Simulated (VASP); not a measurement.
# TaS2 (P6_3/mmc) in VASP: notebook

The runs below take TaS2 through relaxation of cell and atoms, with PBE+D3(BJ).

Program: VASP 6.6.1. These are calculated values, not measurements. Logs are shortened: lines on timing, memory, paths and dates and some standing lists are left out, and cuts for length are marked.

### 1 The structure

Symmetry: P6_3/mmc, No. 194, hexagonal system. The conventional cell has a = 3.314 Å, b = 3.314 Å, c = 12.097 Å, α = 90.00°, β = 90.00°, γ = 120.00°. Ta (site symmetry -6m2) is surrounded by 6 S at 2.47 Å. S (site symmetry 3m) has 3 Ta at 2.47 Å as nearest neighbours.

### 2 Relaxation of cell and atoms, PBE+D3(BJ)

Input file INCAR:

```
PREC = Accurate
ENCUT = 600
EDIFF = 1E-6
ISMEAR = 0
SIGMA = 0.03
LREAL = F
LASPH = T
NELM = 80
ALGO = Normal
ISIF = 3
LWAVE = F
LCHARG = F
GGA = PE
IVDW = 12
IBRION = 2
NSW = 90
EDIFFG = -0.01
KPAR = 2
```

Input file KPOINTS:

```
Automatic mesh
0
Gamma
  9 9 3
```

Input file POSCAR:

```
TaS2
1.0
    3.3140000000      0.0000000000      0.0000000000
   -1.6570000000      2.8700081900      0.0000000000
    0.0000000000      0.0000000000     12.0970000000
Ta S
2 4
Direct
    0.0000000000      0.0000000000      0.2500000000
    0.0000000000      0.0000000000      0.7500000000
    0.3333333300      0.6666666700      0.1212000000
    0.6666666700      0.3333333300      0.6212000000
    0.3333333300      0.6666666700      0.3788000000
    0.6666666700      0.3333333300      0.8788000000
```

Potentials or basis: VASP PAW PBE potentials, release 64 (Ta_pv, S).

Command:

```
$ cat potpaw_PBE.64/Ta_pv/POTCAR potpaw_PBE.64/S/POTCAR > POTCAR
$ mpirun -np 2 vasp_std > vasp.out
```

OUTCAR:

```text
PREC = Accurate
   ENCUT = 600
   EDIFF = 1E-6
   ISMEAR = 0
   LREAL = F
   LASPH = T
   NELM = 80
   ISIF = 3
   GGA = PE
   IVDW = 12
   IBRION = 2
   NSW = 90
   EDIFFG = -0.01
 IVDW          = 12

 ion  position               nearest neighbor table
   1  0.000  0.000  0.250-   3 2.47   5 2.47   3 2.47   5 2.47   3 2.47   5 2.47
   2  0.000  0.000  0.750-   4 2.47   6 2.47   4 2.47   6 2.47   4 2.47   6 2.47
   3  0.333  0.667  0.121-   1 2.47   1 2.47   1 2.47
   4  0.667  0.333  0.621-   2 2.47   2 2.47   2 2.47
   5  0.333  0.667  0.379-   1 2.47   1 2.47   1 2.47
   6  0.667  0.333  0.879-   2 2.47   2 2.47   2 2.47

  LATTYP: Found a hexagonal cell.
 ALAT       =     3.3140000000
 C/A-ratio  =     3.6502715751

  Lattice vectors:

 A1 = (   3.3140000000,   0.0000000000,   0.0000000000)
 A2 = (  -1.6570000000,   2.8700081900,   0.0000000000)
 A3 = (   0.0000000000,   0.0000000000,  12.0970000000)

Analysis of symmetry for initial positions (statically):
=====================================================================
 Subroutine PRICEL returns:
 Original cell was already a primitive cell.

 Routine SETGRP: Setting up the symmetry group for a
 hexagonal supercell.

 Subroutine GETGRP returns: Found 24 space group operations
 (whereof 12 operations were pure point group operations)
 out of a pool of 24 trial point group operations.

The static configuration has the point symmetry D_3d.
 The point group associated with its full space group is D_6h.

Analysis of symmetry for dynamics (positions and initial velocities):
=====================================================================
 Subroutine PRICEL returns:
 Original cell was already a primitive cell.

 Routine SETGRP: Setting up the symmetry group for a
 hexagonal supercell.

 Subroutine GETGRP returns: Found 24 space group operations
 (whereof 12 operations were pure point group operations)
 out of a pool of 24 trial point group operations.

The dynamic configuration has the point symmetry D_3d.
 The point group associated with its full space group is D_6h.

 Subroutine INISYM returns: Found 24 space group operations
 (whereof 12 operations are pure point group operations),
 and found     1 'primitive' translations

----------------------------------------------------------------------------------------

                                     Primitive cell

  volume of cell :     115.0571

  direct lattice vectors                    reciprocal lattice vectors
     3.314000000  0.000000000  0.000000000     0.301750151  0.174215531  0.000000000
    -1.657000000  2.870008190  0.000000000     0.000000000  0.348431061  0.000000000
     0.000000000  0.000000000 12.097000000     0.000000000  0.000000000  0.082665124

  length of vectors
     3.314000000  3.314000002 12.097000000     0.348431062  0.348431061  0.082665124

  position of ions in fractional coordinates (direct lattice)
     0.000000000  0.000000000  0.250000000
     0.000000000  0.000000000  0.750000000
     0.333333330  0.666666670  0.121200000
     0.666666670  0.333333330  0.621200000
     0.333333330  0.666666670  0.378800000
     0.666666670  0.333333330  0.878800000

  ion indices of the primitive-cell ions
   primitive index   ion index
                 1           1
                 2           2
                 3           3
                 4           4
                 5           5
                 6           6

----------------------------------------------------------------------------------------

 KPOINTS: Automatic mesh

Automatic generation of k-mesh.
 Grid dimensions read from file:
 generate k-points for:    9    9    3

 Generating k-lattice:

  Cartesian coordinates                     Fractional coordinates (reciprocal lattice)
     0.033527795  0.019357281  0.000000000     0.111111111  0.000000000  0.000000000
     0.000000000  0.038714562  0.000000000     0.000000000  0.111111111  0.000000000
     0.000000000  0.000000000  0.027555041     0.000000000  0.000000000  0.333333333

  Length of vectors
     0.038714562  0.038714562  0.027555041

  Shift w.r.t. Gamma in fractional coordinates (k-lattice)
     0.000000000  0.000000000  0.000000000

 Subroutine IBZKPT returns following result:
 ===========================================

 Found     24 irreducible k-points:

 Following reciprocal coordinates:
            Coordinates               Weight
  0.000000  0.000000  0.000000      1.000000
  0.111111  0.000000  0.000000      6.000000
  0.222222  0.000000  0.000000      6.000000
  0.333333  0.000000  0.000000      6.000000
  0.444444  0.000000  0.000000      6.000000
  0.111111  0.111111  0.000000      6.000000
[... 16 lines left out ...]
  0.333333  0.222222  0.333333     24.000000
  0.333333  0.333333  0.333333      4.000000
   k-points           NKPTS =     24   k-points in BZ     NKDIM =     24   number of bands    NBANDS=     27
   number of dos      NEDOS =    301   number of ions     NIONS =      6
   total plane-waves  NPLWV =  76832
   dimension x,y,z NGX =    28 NGY =   28 NGZ =   98
   dimension x,y,z NGXF=    56 NGYF=   56 NGZF=  196
   ions per type =               2   4
   NGX,Y,Z   is equivalent  to a cutoff of  14.05, 14.05, 13.47 a.u.
   NGXF,Y,Z  is equivalent  to a cutoff of  28.09, 28.09, 26.94 a.u.
 SYSTEM =  unknown system
   PREC   = accura    normal or accurate (medium, high low for compatibility)
   ISTART =      0    job   : 0-new  1-cont  2-samecut
   ICHARG =      2    charge: 1-file 2-atom 10-const
   ISPIN  =      1    spin polarized calculation?
   LNONCOLLINEAR =      F non collinear calculations
   LSORBIT =      F    spin-orbit coupling
   LASPH  =      T    aspherical Exc in radial PAW
   ENCUT  =  600.0 eV  44.10 Ry    6.64 a.u.   6.62  6.62 24.16*2*pi/ulx,y,z
   NELM   =     80;   NELMIN=  2; NELMDL= -5     # of ELM steps
   EDIFF  = 0.1E-05   stopping-criterion for ELM
   LREAL  =      F    real-space projection
   EDIFFG = -.1E-01   stopping-criterion for IOM
   NSW    =     90    number of steps for IOM
   IBRION =      2    ionic relax: 0-MD 1-quasi-New 2-CG
   NFREE  =      1    steps in history (QN), initial steepest desc. (CG)
   ISIF   =      3    stress and relaxation
   ISYM   =      2    0-nonsym 1-usesym 2-fastsym
   POTIM  = 0.5000    time-step for ionic-motion
   TEBEG  =    0.0;   TEEND  =   0.0 temperature during run
   PSTRESS=    0.0 pullay stress
   NELECT =      46.0000    total number of electrons
   NUPDOWN=      -1.0000    fix difference up-down
   EMIN   =  10.00;   EMAX   =-10.00  energy-range for DOS
   EFERMI =   0.00;   METHOD = LEGACY
   ISMEAR =     0;   SIGMA  =   0.03  broadening in eV -4-tet -1-fermi 0-gaus
   EFERMI_NEDOS =   21; number of points for ismear=-14 and -15
   IALGO  =     38    algorithm
   IMIX   =      4    mixing-type and parameters
     AMIX     =   0.40;   BMIX     =  1.00
     AMIX_MAG =   1.60;   BMIX_MAG =  1.00
  volume/ion in A,a.u.               =      19.18       129.41
  Fermi-wavevector in a.u.,A,eV,Ry     =   1.206025  2.279057 19.789626  1.454496
  Thomas-Fermi vector in A             =   2.341704
   LORBIT       =      0    0 simple, 1 ext, 2 COOP (PROOUT), +10 PAW based schemes
   GGA     = PE    functional components
   LHFCALC =     F    Hartree Fock is set to
   AEXX    =    0.0000 exact exchange contribution
   IVDW    =    12    specifies the selected vdW correction
   LEPSILON=     F    determine dielectric tensor
   LRPA    =     F    only Hartree local field effects (RPA)
 conjugate gradient relaxation of ions
 non-spin polarized calculation
 Gauss-broadening in eV      SIGMA  =   0.03
  energy-cutoff  :      600.00
  volume of cell :      115.06
 maximum number of plane-waves:      3888
 NGX is ok and might be reduce to    28
   NGX = 13   NGY = 13   NGZ = 49

--------------------------------------- Ionic step        1  -------------------------------------------

 number of electron      45.9999998 magnetization

 Free energy of the ion-electron system (eV)
  ---------------------------------------------------
  ext. energy  EPLUGINS =         0.00000000
  ---------------------------------------------------
  free energy    TOTEN  =       -46.36474758 eV

  energy without entropy =      -46.36155181  energy(sigma->0) =      -46.36314970

------------------------ aborting loop because EDIFF is reached ----------------------------------------

 Edisp (eV)   -2.44708

 E8    (eV) :    -1.0443

  FORCE on cell =-STRESS in cart. coord.  units (eV):
  Direction    XX          YY          ZZ          XY          YZ          ZX
  --------------------------------------------------------------------------------------
  -------------------------------------------------------------------------------------
  Total      -0.58209    -0.58209    -0.13933     0.00000     0.00000     0.00000
  in kB      -8.10562    -8.10562    -1.94019     0.00000     0.00000     0.00000
  external pressure =       -6.05 kB  Pullay stress =        0.00 kB
[... 289 lines left out ...]
  energy  without entropy=      -48.8259314524  energy(sigma->0) =      -48.82760814

--------------------------------------- Ionic step        8  -------------------------------------------

 number of electron      46.0000001 magnetization

 Free energy of the ion-electron system (eV)
  ---------------------------------------------------
  ext. energy  EPLUGINS =         0.00000000
  ---------------------------------------------------
  free energy    TOTEN  =       -46.27268369 eV

  energy without entropy =      -46.26942818  energy(sigma->0) =      -46.27105593

 E-fermi :   5.2199     XC(G=0): -10.7779

 val. band max:        5.2192094360   @ k =   0.3333   0.1111   0.0000
 cond. band min:       5.2309225387   @ k =   0.2222   0.2222   0.3333
 fundamental gap:      0.0117131027
 Fermi energy:         5.2199224362

 k-point     1 :       0.0000    0.0000    0.0000
  band No.  band energies     occupation
      1     -29.2146      2.00000
      2     -29.2143      2.00000
      3     -29.0889      2.00000
      4     -29.0889      2.00000
      5     -29.0888      2.00000
      6     -29.0888      2.00000
[... 746 lines left out ...]
  FREE ENERGIE OF THE ION-ELECTRON SYSTEM (eV)
  ---------------------------------------------------
  free  energy   TOTEN  =       -48.8337389272 eV

  energy  without entropy=      -48.8304834238  energy(sigma->0) =      -48.83211118

 reached required accuracy - stopping structural energy minimisation
```

It took 1.8 min on 2 MPI ranks of Intel Xeon 6975P-C (Granite Rapids), shared host; peak memory 0.31 GiB.

Results:

| Quantity | Value |
| --- | --- |
| Free energy | -48.8337 eV |
| Relaxed volume | 18.41 Å³/atom |
| Relaxed cell | a = 3.298 Å, b = 3.298 Å, c = 11.728 Å, α = 90.00°, β = 90.00°, γ = 120.00° |
| Space group after relaxing (to 0.05 Å) | P6_3/mmc (No. 194) |
| Energy gained by relaxing | 3.7 meV/atom |
| Ionic steps | 8 |
| Pressure after relaxing | 0.0 GPa |
| Largest force after relaxing | 0.009 eV/Å |
| Band gap on the k mesh | none (metal or under the smearing width) |
| Dispersion energy per atom | -0.427 eV |

Forces in eV/Å, atoms in the order of the input:
```
Ta   0.000  0.000  0.000
Ta   0.000  0.000  0.000
S    0.000  0.000  0.009
S    0.000  0.000  0.009
S    0.000  0.000 -0.009
S    0.000  0.000 -0.009
```

Step by step:
```csv
step,energy change (eV),largest force (eV/Å),pressure (GPa),volume (Å³)
1,0.0000,0.1452,-0.61,115.06
2,-0.0054,0.1338,0.20,113.85
3,-0.0055,0.1330,0.29,113.70
4,-0.0094,0.0086,-0.38,113.53
5,-0.0096,0.0582,-0.65,113.47
6,-0.0119,0.0526,-0.59,113.17
7,-0.0175,0.0366,-0.40,112.26
8,-0.0219,0.0092,0.03,110.45
```

Final structure:
```yaml
crystal:
  lattice:
    - [3.29770, 0.00000, 0.00000]
    - [-1.64885, 2.85589, 0.00000]
    - [0.00000, 0.00000, 11.72766]
  atoms:
    - { symbol: Ta, position: [0.00000, 0.00000, 0.25000] }
    - { symbol: Ta, position: [0.00000, 0.00000, 0.75000] }
    - { symbol: S, position: [0.33333, 0.66667, 0.11629] }
    - { symbol: S, position: [0.66667, 0.33333, 0.61629] }
    - { symbol: S, position: [0.33333, 0.66667, 0.38371] }
    - { symbol: S, position: [0.66667, 0.33333, 0.88371] }
```

Levels at points of the mesh, in eV from the Fermi level:
| k point | band 18 | band 19 | band 20 | band 21 | band 22 | band 23 | band 24 | band 25 | band 26 | band 27 |
| --- | --- | --- | --- | --- | --- | --- | --- | --- | --- | --- |
| (0.00, 0.00, 0.00) | -1.29 | -1.29 | -1.23 | -1.23 | 0.03 | 0.56 | 1.77 | 3.16 | 3.16 | 3.27 |

### 3 Relaxation of cell and atoms, PBE+D3(BJ)

This run uses another cell than the first one, of 18.41 Å³/atom, 0.960 times its volume.

INCAR: that of step 2 with these lines changed.

```diff
@@ -2,3 +2,3 @@
 ENCUT = 600
-EDIFF = 1E-6
+EDIFF = 1E-7
 ISMEAR = 0
@@ -16,3 +16,3 @@
 NSW = 90
-EDIFFG = -0.01
+EDIFFG = -0.005
 KPAR = 2
```

KPOINTS is that of step 2.

Input file POSCAR:

```
TaS2                                    
1.0
    3.2977033807     -0.0000000000     -0.0000000000
   -1.6488516904      2.8558949037      0.0000000000
   -0.0000000000      0.0000000000     11.7276584473
  Ta              S             
     2     4
Direct
     1.0000000000000000    0.0000000000000000    0.2500000000000000
     0.0000000000000000    1.0000000000000000    0.7500000000000000
     0.3333333300000021    0.6666666699999979    0.1162874845712367
     0.6666666699999979    0.3333333300000021    0.6162874845712367
     0.3333333300000021    0.6666666699999979    0.3837125154287633
     0.6666666699999979    0.3333333300000021    0.8837125154287633
```

Potentials or basis: VASP PAW PBE potentials, release 64 (Ta_pv, S).

Command:

```
$ cat potpaw_PBE.64/Ta_pv/POTCAR potpaw_PBE.64/S/POTCAR > POTCAR
$ mpirun -np 2 vasp_std > vasp.out
```

Run time: 36 s. Hardware: 2 MPI ranks of Intel Xeon 6975P-C (Granite Rapids), shared host; peak memory 0.3 GiB.

The run converged. Its results:

- Free energy: -48.8333 eV
- Relaxed volume: 18.42 Å³/atom
- Relaxed cell: a = 3.299 Å, b = 3.299 Å, c = 11.722 Å, α = 90.00°, β = 90.00°, γ = 120.00°
- Space group after relaxing (to 0.05 Å): P6_3/mmc (No. 194)
- Energy gained by relaxing: 0.0 meV/atom
- Ionic steps: 2
- Pressure after relaxing: 0.0 GPa
- Band gap on the k mesh: none (metal or under the smearing width)
- Dispersion energy per atom: -0.427 eV

Forces on the atoms (eV/Å):
```
Ta   0.000  0.000  0.000
Ta   0.000  0.000  0.000
S    0.000  0.000 -0.003
S    0.000  0.000 -0.003
S    0.000  0.000  0.003
S    0.000  0.000  0.003
```

Final structure:
```
Ta S
1.0
     3.29911    0.00000    0.00000
    -1.64955    2.85711    0.00000
     0.00000    0.00000   11.72241
Ta S
2 4
Direct
  0.00000 0.00000 0.25000
  0.00000 0.00000 0.75000
  0.33333 0.66667 0.11633
  0.66667 0.33333 0.61633
  0.33333 0.66667 0.38367
  0.66667 0.33333 0.88367
```

Levels at points of the mesh, in eV from the Fermi level:
| k point | band 18 | band 19 | band 20 | band 21 | band 22 | band 23 | band 24 | band 25 | band 26 | band 27 |
| --- | --- | --- | --- | --- | --- | --- | --- | --- | --- | --- |
| (0.00, 0.00, 0.00) | -1.30 | -1.30 | -1.24 | -1.24 | 0.03 | 0.57 | 1.77 | 3.16 | 3.16 | 3.27 |

Caveat: pairwise dispersion overbinds metals, which lowers pressure and volume.
